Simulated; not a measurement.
Set up this calculation, as the native input.

- Task: single point
- Functional: PBE
- Potentials or basis: built-in PAW
- Cutoff: 420 eV (not typed: the program's choice for these potentials)
- k mesh: 8 × 8 × 8
- Occupations: fermi-dirac, width 0.05 eV
- Spin: no spin polarisation

The system is YOF.

```xyz
6
Lattice="1.8985 1.0961 6.2967 -1.8985 1.0961 6.2967 0.0000 -2.1922 6.2967" Properties=species:S:1:pos:R:3 pbc="T T T"
Y     0.0000    0.0000   14.3337
Y     0.0000    0.0000    4.5563
F     0.0000    0.0000   11.8629
F     0.0000    0.0000    7.0271
O     0.0000    0.0000   16.6799
O     0.0000    0.0000    2.2101
```

The input as run:

input.yaml

```yaml
crystal:
  lattice:
    - [1.8985, 1.0960994861, 6.2966666667]
    - [-1.8985, 1.0960994861, 6.2966666667]
    - [0.0, -2.1921989721, 6.2966666667]
  atoms:
    - { symbol: "Y", position: [0.7588, 0.7588, 0.7588] }
    - { symbol: "Y", position: [0.2412, 0.2412, 0.2412] }
    - { symbol: F, position: [0.628, 0.628, 0.628] }
    - { symbol: F, position: [0.372, 0.372, 0.372] }
    - { symbol: O, position: [0.883, 0.883, 0.883] }
    - { symbol: O, position: [0.117, 0.117, 0.117] }
hamiltonian:
  xc: pbe
  pseudopotentials: { kind: paw }
kpoints:
  mp_grid: { grid: [8, 8, 8] }
scf:
  occupations: { method: fermi_dirac, width: 0.05 }
output:
  forces: true
  stress: true
  eigenvalues: true
  write_density: true
  write_potential: true
  elf: true
  volumetric_format: npy
```

Potentials or basis: built-in PAW.

Launch:

```bash
$ dft run input.yaml --threads 2 --pin off --max-ram 5120MiB --backend cpu --events-out ev --progress --plain --runs-dir out
```

It gave:

```json
{"Pressure": "3.3 GPa", "Largest force": "1.000 eV/Å", "Band gap on the k mesh": "5.01 eV, indirect (least direct gap 5.02 eV)"}
```

Caveat: the pressure holds a Pulay correction of +0.6 GPa for the finite cutoff; forces of over 1 eV/Å show positions far from the minimum, so gaps and moduli don't describe the material at rest.

Wall time 6.8 s on 2 threads of Intel(R) Xeon(R) Processor @ 2.70GHz (shared host), peak memory 0.46 GiB.
